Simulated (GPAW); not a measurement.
The system is SnS2 (Berndtite-2T).

```
Sn S
1.0
     3.63900    0.00000    0.00000
    -1.81950    3.15147    0.00000
     0.00000    0.00000    5.86800
Sn S
1 2
Direct
  0.00000 0.00000 0.00000
  0.66667 0.33333 0.75000
  0.33333 0.66667 0.25000
```

| Quantity | Value |
| --- | --- |
| Program | GPAW 26.7.0 |
| Task | relaxation of cell and atoms |
| Functional | BLYP |
| Dispersion | D4 |
| Potentials or basis | PAW data sets generated in the run's folder for this functional |
| Cutoff | 600 eV |
| Basis | pw |
| k mesh | 6 × 6 × 3 |
| Occupations | fermi-dirac, width 0.05 eV |
| Spin | no spin polarisation |

At the start: pressure 3.3 GPa; volume 22.43 Å³/atom.

**Question.** Where does the relaxation end?

**Answer.** Over 46 steps the energy falls by 16.4 meV/atom and the volume is 22.47 Å³/atom (+0.2 %); space group P-3m1 (No. 164, to 0.05 Å).

The path:
| step | energy change (eV) | largest force (eV/Å) | pressure (GPa) | volume (Å³) |
| --- | --- | --- | --- | --- |
| 1 | 0.0000 | 0.4730 | 3.26 | 67.30 |
| 3 | -0.0242 | 0.2097 | 1.57 | 68.16 |
| 5 | -0.0342 | 0.1466 | -0.83 | 69.59 |
| 7 | -0.0352 | 0.1234 | -0.73 | 69.53 |
| 9 | -0.0371 | 0.0727 | -0.52 | 69.39 |
| 11 | -0.0390 | 0.0044 | -0.24 | 69.21 |
| 13 | -0.0405 | 0.0677 | 0.05 | 69.01 |
| 15 | -0.0417 | 0.1233 | 0.23 | 68.83 |
| 17 | -0.0438 | 0.1261 | 0.14 | 68.74 |
| 19 | -0.0466 | 0.0589 | -0.25 | 68.70 |
| 21 | -0.0489 | 0.0236 | -0.54 | 68.42 |
| 23 | -0.0493 | 0.0123 | -0.12 | 67.57 |
| 25 | -0.0486 | 0.0249 | 0.33 | 67.00 |
| 27 | -0.0489 | 0.0050 | 0.19 | 67.09 |
| 29 | -0.0490 | 0.0204 | 0.01 | 67.23 |
| 31 | -0.0490 | 0.0195 | 0.01 | 67.23 |
| 33 | -0.0490 | 0.0176 | 0.02 | 67.23 |
| 35 | -0.0490 | 0.0149 | 0.03 | 67.24 |
| 37 | -0.0490 | 0.0115 | 0.04 | 67.24 |
| 39 | -0.0491 | 0.0073 | 0.05 | 67.25 |
| 41 | -0.0491 | 0.0040 | 0.05 | 67.27 |
| 43 | -0.0492 | 0.0014 | 0.04 | 67.31 |
| 45 | -0.0492 | 0.0017 | 0.01 | 67.37 |
| 46 | -0.0492 | 0.0026 | -0.01 | 67.40 |

Final structure:
```
CELL_PARAMETERS angstrom
3.71695 0.00000 0.00000
-1.85847 3.21897 0.00000
0.00000 0.00000 5.63336
ATOMIC_POSITIONS crystal
Sn 0.00000 0.00000 0.00000
S 0.66667 0.33333 0.73821
S 0.33333 0.66667 0.26179
```

Caveat: the real-space grid changes only in steps as the cell moves.

Timing: the BLYP+D4 cell relaxation behind this (3 atoms in its input) took 5.6 min of wall time on one thread of AMD EPYC 9R45 (Zen 5). The host was shared with other jobs, which can slow a run.
